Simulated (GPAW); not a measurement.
# BaO (Fm-3m) in GPAW: a series of runs, part 3 of 3

GPAW 26.7.0.

### Step 6. G0W0 quasiparticle levels, LDA

This run uses another cell than the first one, of 20.80 Å³/atom, 1.064 times its volume.

run.py reads:

```python
import json
import numpy as np
from ase import Atoms
from ase.dft.bandgap import bandgap
from ase.io import write
from gpaw import GPAW, PW
from gpaw.response.g0w0 import G0W0

atoms = Atoms(['Ba', 'O'],
              cell=[[0.0, 2.75, 2.75],
                    [2.75, 0.0, 2.75],
                    [2.75, 2.75, 0.0]],
              scaled_positions=[[0.0, 0.0, 0.0],
                                [0.5, 0.5, 0.5]],
              pbc=True)

calc = GPAW(mode=PW(550),
            xc='LDA',
            kpts={'size': (4, 4, 4), 'gamma': True},
            occupations={'name': 'fermi-dirac', 'width': 0.001},
            nbands=16,
            convergence={'density': 1e-06},
            maxiter=150,
            txt='gpaw.txt')
atoms.calc = calc
energy = atoms.get_potential_energy()
calc.write('gs.gpw')
write('result.traj', atoms)
print(f'Energy: {energy:.6f} eV')
print('Fermi level:', round(calc.get_fermi_level(), 4), 'eV')
print(f'Gap: {bandgap(calc)[0]:.4f} eV, direct: {bandgap(calc, direct=True)[0]:.4f} eV')

calc.diagonalize_full_hamiltonian(nbands=98)
calc.write('full.gpw', mode='all')

ibz = calc.get_ibz_k_points()
gap, vbm, cbm = bandgap(calc, output=None)
gap, direct, _ = bandgap(calc, direct=True, output=None)
gamma = int(np.abs(ibz).sum(1).argmin())
kpts = sorted({gamma, vbm[1], cbm[1], direct[1]})
gw = G0W0(calc='full.gpw',
          filename='gw',
          ecut=100,
          ecut_extrapolation=True,
          relbands=(-2, 2),
          kpts=kpts,
          integrate_gamma='WS',
          ppa=True)
gw.calculate()
results = {mode: {key: np.asarray(r[key]).tolist() for key in ['f', 'eps', 'vxc', 'exx', 'sigma', 'Z', 'qp', 'sigma_eskn']}
           for mode, r in gw.all_results.items()}
json.dump({'kpts': ibz[kpts].tolist(), 'results': results}, open('gw.json', 'w'))
for mode, r in results.items():
    f, qp = np.array(r['f']), np.array(r['qp'])
    print(mode, 'quasiparticle energies (eV):')
    print(qp.round(3))
    print(mode, 'gap:', round(qp[f < 0.5].min() - qp[f > 0.5].max(), 4), 'eV')
```

Potentials or basis: the program's PAW data sets (release 1.2.1) made for this functional, pw.

The run is started by

```
$ OMP_NUM_THREADS=1 python run.py
```

gpaw.txt:

```text
__  _  _
 | _ |_)|_||  |
 |__||  | ||/\| - 26.7.0

Input parameters:
  mode=PW(ecut=550.0),
  convergence={'density': 1e-06},
  kpts=MonkhorstPack(size=(4, 4, 4), gamma=True),
  maxiter=150,
  nbands=16,
  occupations=Occupations(name='fermi-dirac', width=0.001),
  xc=XC(name='LDA')

Diagonalizing LCAO Hamiltonian
Converting LCAO to pw mode

                O

       Ba

Atoms  # Å, Bohr magnetons
|   | symbol |        x |        y |        z |    initial magnetic moments |
|---|--------|----------|----------|----------|-----------------------------|
| 0 |     Ba | 0.000000 | 0.000000 | 0.000000 | ( 0.0000,  0.0000,  0.0000) |
| 1 |      O | 2.750000 | 2.750000 | 2.750000 | ( 0.0000,  0.0000,  0.0000) |

Unit cell  # Å
| periodic |        x |        y |        z |  lengths |    angles |
|----------|----------|----------|----------|----------|-----------|
|      yes | 0.000000 | 2.750000 | 2.750000 | 3.889087 | 60.000000 |
|      yes | 2.750000 | 0.000000 | 2.750000 | 3.889087 | 60.000000 |
|      yes | 2.750000 | 2.750000 | 0.000000 | 3.889087 | 60.000000 |

Number of symmetries: 48
Symmetry operations  # r_c * U_cc + t_c -> r_c
|    | kind |            matrix            |
|----|------|------------------------------|
|  0 |  σ   |  1, 0, 0,  1, 0,-1,  1,-1, 0 |
|  1 |  C2  |  1, 0, 0,  1,-1, 0,  1, 0,-1 |
|  2 |  E   |  1, 0, 0,  0, 1, 0,  0, 0, 1 |
|  3 |  σ   |  1, 0, 0,  0, 0, 1,  0, 1, 0 |
|  4 |  C4  |  1, 0,-1,  1, 0, 0,  1,-1, 0 |
|  5 |  S6  |  1, 0,-1,  1,-1, 0,  1, 0, 0 |
|  6 |  σ   |  1, 0,-1,  0, 1,-1,  0, 0,-1 |
|  7 |  C3  |  1, 0,-1,  0, 0,-1,  0, 1,-1 |
|  8 |  S6  |  1,-1, 0,  1, 0, 0,  1, 0,-1 |
|  9 |  C4  |  1,-1, 0,  1, 0,-1,  1, 0, 0 |
| 10 |  C3  |  1,-1, 0,  0,-1, 1,  0,-1, 0 |
| 11 |  σ   |  1,-1, 0,  0,-1, 0,  0,-1, 1 |
| 12 |  σ   |  0, 1, 0,  1, 0, 0,  0, 0, 1 |
| 13 |  C4  |  0, 1, 0,  0, 1,-1, -1, 1, 0 |
| 14 |  C3  |  0, 1, 0,  0, 0, 1,  1, 0, 0 |
| 15 |  S6  |  0, 1, 0, -1, 1, 0,  0, 1,-1 |
| 16 |  C2  |  0, 1,-1,  1, 0,-1,  0, 0,-1 |
| 17 |  σ   |  0, 1,-1,  0, 1, 0, -1, 1, 0 |
| 18 |  S4  |  0, 1,-1,  0, 0,-1,  1, 0,-1 |
| 19 |  C4  |  0, 1,-1, -1, 1, 0,  0, 1, 0 |
| 20 |  C3  |  0, 0, 1,  1, 0, 0,  0, 1, 0 |
| 21 |  σ   |  0, 0, 1,  0, 1, 0,  1, 0, 0 |
| 22 |  S6  |  0, 0, 1,  0,-1, 1, -1, 0, 1 |
| 23 |  C4  |  0, 0, 1, -1, 0, 1,  0,-1, 1 |
| 24 |  S4  |  0, 0,-1,  1, 0,-1,  0, 1,-1 |
| 25 |  C3  |  0, 0,-1,  0, 1,-1,  1, 0,-1 |
| 26 |  C2  |  0, 0,-1,  0,-1, 0, -1, 0, 0 |
| 27 |  S6  |  0, 0,-1, -1, 0, 0,  0,-1, 0 |
| 28 |  S4  |  0,-1, 1,  1,-1, 0,  0,-1, 0 |
| 29 |  C4  |  0,-1, 1,  0, 0, 1, -1, 0, 1 |
| 30 |  C2  |  0,-1, 1,  0,-1, 0,  1,-1, 0 |
| 31 |  σ   |  0,-1, 1, -1, 0, 1,  0, 0, 1 |
| 32 |  C3  |  0,-1, 0,  1,-1, 0,  0,-1, 1 |
| 33 |  S6  |  0,-1, 0,  0, 0,-1, -1, 0, 0 |
| 34 |  S4  |  0,-1, 0,  0,-1, 1,  1,-1, 0 |
| 35 |  C2  |  0,-1, 0, -1, 0, 0,  0, 0,-1 |
| 36 |  C2  | -1, 1, 0,  0, 1, 0,  0, 1,-1 |
| 37 |  S6  | -1, 1, 0,  0, 1,-1,  0, 1, 0 |
| 38 |  S4  | -1, 1, 0, -1, 0, 1, -1, 0, 0 |
| 39 |  C3  | -1, 1, 0, -1, 0, 0, -1, 0, 1 |
| 40 |  S6  | -1, 0, 1,  0, 0, 1,  0,-1, 1 |
| 41 |  C2  | -1, 0, 1,  0,-1, 1,  0, 0, 1 |
| 42 |  C3  | -1, 0, 1, -1, 1, 0, -1, 0, 0 |
| 43 |  S4  | -1, 0, 1, -1, 0, 0, -1, 1, 0 |
| 44 |  C2  | -1, 0, 0,  0, 0,-1,  0,-1, 0 |
| 45 |  i   | -1, 0, 0,  0,-1, 0,  0, 0,-1 |
| 46 |  σ   | -1, 0, 0, -1, 1, 0, -1, 0, 1 |
| 47 |  C2  | -1, 0, 0, -1, 0, 1, -1, 1, 0 |

BZ-sampling:
  Number of BZ points: 64
  Number of IBZ points: 8

  Monkhorst-Pack size: [4, 4, 4]
  Monkhorst-Pack shift: [0.125, 0.125, 0.125]

K-points  # in reciprocal-cell coordinates
|   |                                coordinates |     weight |
|---|--------------------------------------------|------------|
| 0 | (  0.00000000,   0.00000000,   0.00000000) | 0.01562500 |
| 1 | (  0.25000000,   0.25000000,   0.00000000) | 0.09375000 |
| 2 | (  0.25000000,   0.25000000,   0.25000000) | 0.12500000 |
| 3 | (  0.50000000,   0.25000000,  -0.25000000) | 0.09375000 |
| 4 | (  0.50000000,   0.25000000,   0.25000000) | 0.18750000 |
| 5 | (  0.50000000,   0.50000000,   0.00000000) | 0.04687500 |
| 6 | (  0.50000000,   0.50000000,   0.25000000) | 0.37500000 |
| 7 | (  0.50000000,   0.50000000,   0.50000000) | 0.06250000 |

Plane wave coefficients: 1243
Cutoff: 550.0 eV

Spin-components: 1 (collinear spins)
Bands:           16
Projectors:      11
Spin-degeneracy: 2
Datatype:        complex128

Parallelization:
  kpt:    1
  domain: 1
  band:   1

Density:
  Valence electrons: 16.0
  Components: 1
  Grid points: [24 24 24]
  Charge: 0.0  # |e|

Potential:
  Grid points: [24 24 24]

species:
  Ba:
    name:    Barium
    Z:       56.0
    valence: 10
    core:    46
    charge:  0.0  # [|e|]
    compensation charges:
      type: gauss
      rc: 0.37  # [Å]
      lmax: 2
    cutoffs:
      filter: 2.06  # [Å]
      core: 2.33  # [Å]
    projectors
    | kind |    occ | energy [eV] | rcut [Å] |
    |------|--------|-------------|----------|
    |   5s |  2.000 |     -33.774 |    1.164 |
    |   6s |  2.000 |      -3.346 |    1.164 |
    |   5p |  6.000 |     -18.813 |    1.164 |
    |    p |        |       0.000 |    1.164 |
    |    d |        |       0.000 |    1.164 |
    |    d |        |      27.211 |    1.164 |

    Using partial waves for Ba as LCAO basis

  O:
    name:    Oxygen
    Z:       8.0
    valence: 6
    core:    2
    charge:  0.0  # [|e|]
    compensation charges:
      type: gauss
      rc: 0.21  # [Å]
      lmax: 2
    cutoffs:
      filter: 1.17  # [Å]
      core: 0.83  # [Å]
    projectors
    | kind |    occ | energy [eV] | rcut [Å] |
    |------|--------|-------------|----------|
    |   2s |  2.000 |     -23.752 |    0.688 |
    |   2p |  4.000 |      -9.195 |    0.598 |
    |    s |        |       3.459 |    0.688 |
    |    p |        |      18.016 |    0.598 |
    |    d |        |       0.000 |    0.619 |

    Using partial waves for O as LCAO basis

Reference energy: -223135.681621  # eV

eigensolver:
  PPCG
  Converge bands: occupied
  niter=2

density mixing:
  MSR1-Mixer
  Pratt-step length: 0.05
  Maximum mixing coefficient: 0.75
  Old densities: 10
  SVD Regularization: 0.005
  Good broyden scale: 1.0
  Trust region scale: 1.0
  Backstep threshold: 4.0
  History deletion threshold: 6.0
  Fourier metric: weight=20.0, sigma=0.015

occupation numbers:
  Fermi-Dirac:
    width: 0.0010  # eV

poisson solver:
  ecut: 4400.0  # eV

xc functional:
  name: None

convergence criteria:
- Maximum integral of absolute [dens]ity change: 1e-06 electrons / valence electron
- Maximum [total energy] change in last 3 cyles: 0.0005 eV / valence electron
- Maximum integral of absolute [eigenst]ate change: 4e-08 eV^2 / valence electron
maximum number of iterations: 150

SCF iterations
|iter     | |      energy | eigst |  dens |
|---------|-|-------------|-------|-------|
|iter:   1| |  -14.967061 | +0.23 |       |
|iter:   2| |  -14.419345 | -2.09 | -0.90 |
|iter:   3| |  -13.224309 | -1.45 | -0.96 |
|iter:   4| |  -13.172511 | -2.51 | -1.40 |
|iter:   5| |  -13.155892 | -3.29 | -1.64 |
|iter:   6| |  -13.154797 | -4.28 | -2.41 |
|iter:   7| |  -13.154788c| -5.17 | -2.85 |
|iter:   8| |  -13.154780c| -6.37 | -3.46 |
|iter:   9| |  -13.154779c| -7.55c| -4.18 |
|iter:  10| |  -13.154779c| -8.46c| -5.03 |
|iter:  11| |  -13.154779c| -9.46c| -5.66 |
|iter:  12| |  -13.154779c|-10.62c| -6.74c|

Converged in 12 steps
Energy contributions relative to reference atoms: (reference = -223135.681621)

Energy contributions:
  Kinetic:          12.140365
  Coulomb:          -9.638240
  Zero:              0.050536
  External:          0.000000
  Xc:              -15.707440
  Entropy:          -0.000000
  Spinorbit:         0.000000
  ----------------------------
  Free energy:     -13.154779
  Extrapolated:    -13.154779

dipole moment: (-33.197389, -33.197389, -33.197389)  # |e|*Ang

Fermi level: 7.617
Eigenvalues  # (at kpt = [0.000, 0.000, 0.000])
| band index |      eig [eV] | occ [0-2] |
|------------|---------------|-----------|
|          0 |       -18.818 |     2.000 |
|          1 |        -7.777 |     2.000 |
|          2 |        -3.252 |     2.000 |
|          3 |        -3.252 |     2.000 |
|          4 |        -3.252 |     2.000 |
|          5 |         6.545 |     2.000 |
[... 8 lines left out ...]
|         14 |        16.424 |     0.000 |
|         15 |        25.468 |     0.000 |

Gap: 1.778 eV
Transition (v -> c):
  (s=0, k=5, n=7, [0.50, 0.50, 0.00]) -> (s=0, k=5, n=8, [0.50, 0.50, 0.00])
No difference between direct/indirect transitions
# Writing to gs.gpw (mode='')

Matrix size: 1243x1243
# Writing to full.gpw (mode='all')
```

Results:

```
Free energy                              : -13.1548 eV
Band gap on the k mesh, mean-field level : 1.78 eV, direct
Quasiparticle gap                        : 3.10 eV
Least direct quasiparticle gap           : 3.10 eV
```

Caveat: the k mesh is coarse (spacing up to 0.49 Å⁻¹), so the values aren't converged; the extrapolation in the response cutoff is poor; the quasiparticle gap is taken among the few k points that were corrected; the long-wavelength limit can be off by a per cent or two; spin-orbit coupling is left out, which moves the levels of the heavy elements.

### Step 7. The runs side by side

| task | level | potentials or basis | cell | k mesh | cutoff (eV) | response ecut | response k mesh | response bands | kernels | coarser k mesh | mesh quality | gap on the mesh (eV) |
| --- | --- | --- | --- | --- | --- | --- | --- | --- | --- | --- | --- | --- |
| dielectric tensor | PBE | GPAW PAW data sets (gpaw-data 1.2.1), pw | Fm-3m, 19.55 Å³/atom | 7 × 7 × 7 | 600 | 80 eV | 19 × 19 × 19 | 28 | ["RPA"] | 19 × 19 × 19 | not flagged | 1.83 |
| dielectric tensor | PBE | GPAW PAW data sets (gpaw-data 1.2.1), pw | Fm-3m, 19.97 Å³/atom | 7 × 7 × 7 | 600 | 80 eV | 19 × 19 × 19 | 28 | ["RPA"] | 19 × 19 × 19 | not flagged | 1.91 |
| dielectric tensor | PBE | GPAW PAW data sets (gpaw-data 1.2.1), pw | Fm-3m, 20.38 Å³/atom | 7 × 7 × 7 | 600 | 80 eV | 19 × 19 × 19 | 28 | ["RPA"] | 19 × 19 × 19 | not flagged | 1.99 |
| dielectric tensor | PBE | GPAW PAW data sets (gpaw-data 1.2.1), pw | Fm-3m, 20.8 Å³/atom | 7 × 7 × 7 | 600 | 80 eV | 19 × 19 × 19 | 28 | ["RPA"] | 19 × 19 × 19 | not flagged | 2.06 |
| G0W0 quasiparticle levels | LDA | the program's PAW data sets (release 1.2.1) made for this functional, pw | Fm-3m, 20.8 Å³/atom | 4 × 4 × 4 | 550 | 100 eV | - | 94 | - | - | coarse | - |

Alike in all rows: no spin polarisation; smearing fermi-dirac 0.001 eV.

Caveats: some runs use coarse meshes; the long-wavelength limit can be off by a per cent or two; spin-orbit coupling is left out, which moves the levels of the heavy elements; an odd mesh through Γ misses points on the zone boundary, where band edges often lie (some runs); the extrapolation in the response cutoff is poor (some runs); the quasiparticle gap is taken among the few k points that were corrected (some runs).

Total energies depend on the potentials used, so only differences within one code and one set of settings carry meaning.
